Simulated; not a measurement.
## CsI: stationary points along a deformation path

These are results of DFT PBE, scalar-relativistic, plane waves, PAW, not measurements. Cutoff 420 eV, Γ-centred 6×6×6 k-points, Gaussian smearing of 0.05 eV. No spin polarisation. Energies are free energies at this smearing, counted from the undisturbed cell; pressure is positive in compression.

Reference structure (as given, not relaxed at this level; it stands at 0.8 GPa):

```yaml
crystal:
  lattice:
    - [4.56670, 0.00000, 0.00000]
    - [0.00000, 4.56670, 0.00000]
    - [0.00000, 0.00000, 4.56670]
  atoms:
    - { symbol: Cs, position: [0.00000, 0.00000, 0.00000] }
    - { symbol: I, position: [0.50000, 0.50000, 0.50000] }
```

At fixed volume and fractional coordinates, lengths along (0.000, 0.000, 1.000) are scaled against those across it; ρ is that ratio over its starting value. V = 47.619 Å³/atom. Δσ is the stress along the axis less the mean stress across it (compression positive).

| ρ | ΔE (meV/atom) | Δσ (GPa) | space group |
| --- | --- | --- | --- |
| 0.650 | 510.3 | 16.41 | P4/mmm |
| 0.707 | 288.8 | 10.57 | P4/mmm |
| 0.780 | 130.2 | 6.05 | P4/mmm |
| 0.850 | 51.2 | 3.39 | P4/mmm |
| 0.920 | 12.8 | 1.58 | P4/mmm |
| 0.960 | 3.0 | 0.75 | P4/mmm |
| 1.000 | 0.0 | 0.00 | Pm-3m |
| 1.050 | 4.2 | -0.87 | P4/mmm |
| 1.100 | 16.0 | -1.71 | P4/mmm |
| 1.200 | 59.8 | -3.41 | P4/mmm |
| 1.300 | 128.1 | -5.25 | P4/mmm |
| 1.414 | 234.3 | -7.58 | P4/mmm |
| 1.500 | 333.8 | -9.48 | P4/mmm |

How does the stress give the slope of the energy, and where is the energy stationary?

Along the path d ln(length) is 2/3 d ln ρ on the axis and −1/3 d ln ρ across it, so dE/d ln ρ = −(2/3) V Δσ: the energy falls with ρ where Δσ is positive. Δσ vanishes or changes sign at ρ = 1.000 (Pm-3m), a minimum at 0.0 meV/atom. Pairs of stationary points between two samples would go unseen, and could change a minimum read from distant neighbours into a maximum. At ρ = 1.000 the cell is cubic, where symmetry alone makes the stress isotropic and the slope zero.

Which shear constant sets the curvature at ρ = 1?

For a cubic crystal E/V = (2/3) C (ln ρ)² with C = C′ = (C11 − C12)/2, so Δσ = −2C ln ρ. The parabola of Δσ against ln ρ through ρ = 0.960, 1 and 1.050 gives C ≈ 9.0 GPa with the ions clamped, rough because the steps are large. It is the stress–strain coefficient at this cell's pressure of 0.8 GPa, not the zero-pressure constant.

Integrate that slope from ρ = 1 to 1.200 by the trapezoid rule.

With V/N in Å³ and 1 eV/Å³ = 160.2 GPa the slopes at ρ = 1.000, 1.050, 1.100, 1.200 are 0, 172, 338, 676 meV/atom per unit of ln ρ. The steps add 4.2 + 11.9 + 44.1 = 60.2 meV/atom, against 59.8 from the energies; the trapezoid rule misses the curvature of the slope within each step.

Cost: 13 of the runs behind this (PBE single point; inputs of 2 atoms) took 2.5 to 4.9 s of wall time each (median 3.5 s), on one thread of Arm Neoverse V2. Launch command: `dft run input.yaml --threads 1 --pin off --max-ram 2560MiB --backend cpu --events-out ev --progress --plain --runs-dir out`. The hosts were shared with other jobs. The program was a development build.
